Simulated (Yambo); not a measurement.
Crystal: AlAs.

```
As Al
1.0
     0.00000    2.83040    2.83040
     2.83040    0.00000    2.83040
     2.83040    2.83040    0.00000
As Al
1 1
Direct
  0.75000 0.75000 0.75000
  0.00000 0.00000 0.00000
```

Base run:

| Quantity | Value |
| --- | --- |
| Program | Yambo 5.3.0 |
| Functional | PBE |
| Potentials or basis | PseudoDojo 0.4.1 SR PBE standard |
| Cutoff | 1143 eV |
| Density cutoff | 4572 eV |
| k mesh | 6 × 6 × 6 |
| Occupations | fixed |
| Spin | no spin polarisation |

Its results: band gap on the k mesh, mean-field level 1.44 eV, indirect (least direct gap 2.05 eV).

Question: The run is repeated on the same cell with these changes: functional from PBE to LDA; potentials or basis from PseudoDojo 0.4.1 SR PBE standard to PseudoDojo 0.4.1 SR LDA standard; cutoff from 1143 eV to 1088 eV; density cutoff from 4572 eV to 4354 eV. What comes out?

Answer: Band gap on the k mesh, mean-field level 1.35 eV, indirect (least direct gap 1.84 eV).

A k mesh can miss the band edges.

Run times: two timed runs behind this (inputs of 2 atoms) took 5.5 s of wall time each, on one thread of Arm Neoverse V2. The hosts were shared with other jobs. The ground-state runs before Yambo's aren't counted.
